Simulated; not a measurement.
MgSe: the effect of functional

MgSe:

```xyz
4
Lattice="4.1353 0.0000 0.0000 -2.0676 3.5813 0.0000 0.0000 0.0000 6.6776" Properties=species:S:1:pos:R:3 pbc="T T T"
Se    0.0000    2.3875    2.5154
Se    2.0676    1.1938    5.8541
Mg    0.0000    2.3875    6.6663
Mg    2.0676    1.1938    3.3275
```

The cell comes from a database or a generator and needn't be the stable form of this composition.

The cell isn't the ideal one: volume scaled by 0.94.

Alike in all runs:

```yaml
Program: an electronic-structure code
Task: single point
Potentials_or_basis: all-electron LAPW, scalar-relativistic
Cutoff: 217 eV (chosen from the basis error)
Basis_error_allowed: 0.002 eV/atom
k_mesh: 7 × 7 × 4
Occupations: fermi-dirac, width 0.05 eV
Spin: no spin polarisation
```

```tsv
functional	gap on the mesh (eV)	pressure (GPa)	largest force (eV/Å)
LDA	2.67	1.3	0.01
PBEsol	2.79	3.0	0.02
r2SCAN	?	?	?
```

Task: What does the run with functional r2SCAN give?

Result: gap on the mesh 3.66 eV; pressure 3.5 GPa; largest force 0.01 eV/Å.

Wall times with 4 atoms in the input: LDA single point, 14 s; PBEsol single point, 14 s; r2SCAN single point, 18 s. They ran on 2 threads of Arm Neoverse V2. Each time covers all that its run computed. The hosts were shared, so the times are rough. The program was a development build.
